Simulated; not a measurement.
Crystal: CuPt.

```xyz
2
Lattice="1.3623 0.7865 4.2445 -1.3623 0.7865 4.2445 0.0000 -1.5730 4.2445" Properties=species:S:1:pos:R:3 pbc="T T T"
Pt    0.0000    0.0000    6.3667
Cu    0.0000    0.0000    0.0000
```

The cell comes from a database or a generator and needn't be the stable form of this composition.

Below is the output of the program for this cell. Logs are shortened: lines on timing, memory, paths and dates and some standing lists are left out, and cuts for length are marked.

```text
Warning: RAYON_NUM_THREADS=1 ignored (pool sized by the plan → 1); use --threads N
Pt: projections on atomic orbitals take those of the free atom 1s2 2s2 2p6 3s2 3p6 3d10 4s2 4p6 4d10 4f14 5s2 5p6 5d9 6s1, of charge +0.00 (hamiltonian.pseudopotentials.projection_atoms)
Cu: projections on atomic orbitals take those of the free atom 1s2 2s2 2p6 3s2 3p6 3d10 4s1, of charge +0.00 (hamiltonian.pseudopotentials.projection_atoms)
LAPW: plane waves up to 8.688 Å⁻¹, error target 1.0e-3 eV per atom; small_component_spin mean_spin; Cu in spheres of 1.291 Å, 19 of its electrons in bands, Dirac shells []; Pt in spheres of 1.350 Å, 42 of its electrons in bands, Dirac shells [] (how accurate: hamiltonian.pseudopotentials.lapw.basis_error, Limitations)
Engine: dft, x86_64-unknown-linux-gnu
Pseudopotentials: kind: all_electron
Pseudopotential: Pt, LAPW, valence charge 42, lapw/all_electron/scalar/gaussian/Pt, Koelling and Harmon's equation, gaussian nucleus
Pseudopotential: Cu, LAPW, valence charge 19, lapw/all_electron/scalar/gaussian/Cu, Koelling and Harmon's equation, gaussian nucleus
Functional definition: PBE
  parameter kappa = 0.804
  parameter beta = 0.06672455060314922
  exchange = pbe_x(kappa = kappa, mu = beta*pi^2/3)
  correlation = pbe_c(beta = beta)
Crystal: 2 atoms, lattice volume = 27.287 Å³
Basis set: ecut = 287.5986799940753 eV, 299 PW (Γ), FFT grids on a1−a3, a2−a3, a3, exchange–correlation at level 2
Bands: 37, of which v1, the nominal top of the filled ones, is band 31 counted from 1 (30 counted from 0)
Symmetry: 12 space group operations
Space group: R-3m (ITA 166), of the structure as read, at distance tolerance 3.0e-5 Å
k-points: 146 of 1331
Non-local potential: Pt, projectors of the file, none
Non-local potential: Cu, projectors of the file, none
Initial density: superposition of atomic densities (chi_scale 0.1, normalization cell, long waves kept (reshape's long-wave potential 0.00 eV rms))
Initial wavefunctions: plane waves of lowest kinetic energy (no species holds an atomic orbital)
Functional: x = pbe(κ = 0.804, μ = 0.2195149727645171), c = pbe(β = 0.06672455060314922)
[... 24 lines left out ...]
  E_band       = -3785.180894
  E_kinetic    = 614700.007048
  E_xc         = -11535.334125
  E_electrostatic = -1149156.596153  (all electrons and nuclei)
  E_smearing   = -0.009446  (= −TS)
  E_closure    = 0.000000  (closes the sum)
  E_atoms      = -545981.750288  (free atoms, spherical and without spin; not in F)
  Σ components = -545991.932676   (vs F -545991.932676, Δ=0.00e0)
  Basis errors (estimates in eV, not in F): energy 2.5e-4 per atom: plane waves 2.1e-4 (1.1e-4 summed), levels above the bands 2.3e-138, relativity 3.9e-8, radial functions 4.6e-5, core shells 2.3e-7; eigenvalues (radial functions only) 1.5e-6; not estimated: angular momenta, meshes, grids; target (lapw.basis_error) 1.0e-3; muffin-tin radii Cu 1.291 Å, Pt 1.350 Å
--- Forces (eV/Å), atoms counted from 1 ---
  atom   1  Pt     0.00000000     0.00000000    -0.00000000
  atom   2  Cu    -0.00000000     0.00000000    -0.00000000
  max |Σ_I F_I| component: 1.79e-30 eV/Å
--- Stress (GPa, compression-positive) ---
        5.471575      -0.000000       0.000000
       -0.000000       5.471575      -0.000000
        0.000000       0.000000       5.744996
  P = ⅓ Tr σ = 5.5627 GPa (55.627 kbar)
--- Band table (eV; the first three rows and the last of 146) ---
  k-point 0: bands = ["-280.1925", "-280.1925", "-280.1450", "-280.1278", "-280.1278", "-89.2058", "-75.3929", "-46.6234", "-46.5531", "-46.5531", "-43.9454", "-43.9387", "-43.8789", "-43.8789", "-43.8705", "-43.8669", "-43.8669", "-29.5222", "-29.4557", "-29.4557", "13.2672", "16.7335", "19.2898", "19.2898", "20.1311", "20.1311", "20.3349", "21.1874", "21.1874", "22.5894", "22.5894", "22.8363", "28.8282", "38.2954", "41.4178", "41.4679", "41.4679"]
  k-point 1: bands = ["-280.1925", "-280.1925", "-280.1450", "-280.1278", "-280.1278", "-89.2055", "-75.3906", "-46.6230", "-46.5561", "-46.5539", "-43.9452", "-43.9390", "-43.8790", "-43.8789", "-43.8704", "-43.8670", "-43.8669", "-29.5178", "-29.4912", "-29.4644", "13.5654", "16.9423", "19.1351", "19.4910", "19.9882", "20.1888", "20.3845", "21.0873", "21.2225", "21.3922", "22.5039", "24.2908", "28.9105", "38.5892", "39.8136", "41.0737", "41.2810"]
  k-point 2: bands = ["-280.1925", "-280.1925", "-280.1450", "-280.1278", "-280.1278", "-89.2048", "-75.3845", "-46.6220", "-46.5642", "-46.5560", "-43.9446", "-43.9398", "-43.8790", "-43.8787", "-43.8702", "-43.8674", "-43.8670", "-29.5858", "-29.5059", "-29.4876", "14.4008", "17.4646", "18.8293", "19.4788", "19.9872", "20.3814", "20.4615", "20.5382", "20.9999", "21.3708", "22.2743", "25.8097", "29.3220", "36.1220", "39.6236", "40.1879", "40.7802"]
  k-point 145: bands = ["-280.1925", "-280.1925", "-280.1450", "-280.1278", "-280.1278", "-89.2055", "-75.3906", "-46.6227", "-46.5561", "-46.5538", "-43.9452", "-43.9390", "-43.8790", "-43.8789", "-43.8704", "-43.8670", "-43.8669", "-29.5201", "-29.4913", "-29.4645", "14.9355", "16.6581", "19.0796", "19.2820", "19.7920", "20.1145", "20.5066", "20.5840", "20.9136", "21.0343", "21.9205", "22.1396", "35.7524", "38.3036", "39.0576", "40.9373", "41.5534"]
--- Löwdin populations: 2 sites ---
  site symbol       q [e]
     0     Pt     78.0783
     1     Cu     28.6442
  spilling = 0.002593 (of n_electrons = 107.000000)
```

Question: What input gives this log?

Answer: Single point with PBE, no spin polarisation. The files as run (others can give the same):

input.yaml
```yaml
crystal:
  lattice:
    - [1.3622969706, 0.7865225227, 4.24445499]
    - [-1.3622969706, 0.7865225227, 4.24445499]
    - [0.0, -1.5730450454, 4.24445499]
  atoms:
    - { symbol: Pt, position: [0.5, 0.5, 0.5] }
    - { symbol: Cu, position: [0.0, 0.0, 0.0] }
kpoints:
  mp_grid: { grid: [11, 11, 11] }
scf:
  occupations: { method: fermi_dirac, width: 0.05 }
hamiltonian:
  xc: pbe
  pseudopotentials: { kind: all_electron, lapw: { basis_error: 0.001 } }
output:
  forces: true
  stress: true
  eigenvalues: true
  populations: true
```

Potentials or basis: all-electron LAPW, scalar-relativistic.
The run is started by
```bash
$ dft run input.yaml --threads 1 --pin off --max-ram 3072MiB --backend cpu --events-out ev --progress --plain --runs-dir out
```

Cost: the PBE single point behind this (2 atoms in its input) took 45 s of wall time on one thread of Intel Xeon Platinum 8488C (Sapphire Rapids), with a peak memory of 0.69 GiB. The host was shared with other jobs. The program was a development build.
